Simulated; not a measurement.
Runs of the program on TaO2. It takes space group P4_2/mnm (No. 136, tetragonal). Conventional cell: a = 5.007 Å, b = 5.007 Å, c = 2.876 Å, α = 90.00°, β = 90.00°, γ = 90.00°. Around Ta (site symmetry mmm) lie 6 O at 2.02 to 2.09 Å. O (site symmetry m2m) is surrounded by 3 Ta at 2.02 to 2.09 Å. The cell comes from a database or a generator and needn't be the stable form of this composition.

```tsv
task	level	U	cell	points for each segment of the path	hubbard projectors	double counting	gap on the mesh (eV)	pressure (GPa)	relaxed volume (Å³/atom)	largest force (eV/Å)
relaxation of cell and atoms	BLYP	-	relaxed	-	-	-	none	0.0	12.29	-
band structure	PBEsol+U	Ta d U = 8 eV	as given	14	ortho-atomic (the default)	fll (the default)	none	0.2	-	0.07
relaxation of cell and atoms	PBE	-	relaxed	-	-	-	none	0.0	11.98	-
band structure	PBEsol+U	Ta d U = 5 eV	as given	14	ortho-atomic (the default)	fll (the default)	none	(b)	-	0.10
band structure	PBEsol+U	Ta d U = 3 eV	as given	14	ortho-atomic (the default)	fll (the default)	none	(a)	-	0.07
```

Alike in all rows: potentials or basis built-in PAW; no spin polarisation; k mesh 6 × 6 × 9; cutoff (eV) 420; smearing fermi-dirac 0.05 eV.

Problem. Estimate the missing entries.

Solution. (a) -5.2; (b) -3.0.

Caveats: the PAW data sets come from PBE, with cores solved anew for the run's functional, which leaves a small shift of forces and pressure (some runs); spin-orbit coupling is left out, which moves the levels of the heavy elements (some runs); U without spin polarisation on a metal has little footing (some runs); the plane-wave basis is chosen anew once the cell has moved, so the energies of steps on either side of that aren't comparable (some runs).

A k mesh can miss the band edges, and the runs leave out spin-orbit coupling on Ta.

A gap of «none» marks a metal or a gap under the smearing width.

Wall-clock times with 6 atoms in the input: PBEsol+U band structure (3 runs), 11 s each; PBE cell relaxation, 26 s; BLYP cell relaxation, 28 s. They ran on 2 threads of Arm Neoverse V1. Launch command: `dft run input.yaml --threads 2 --pin off --max-ram 5632MiB --backend cpu --events-out ev --progress --plain --runs-dir out`. Each time covers all that its run computed. The hosts were shared, and the program was a development build.
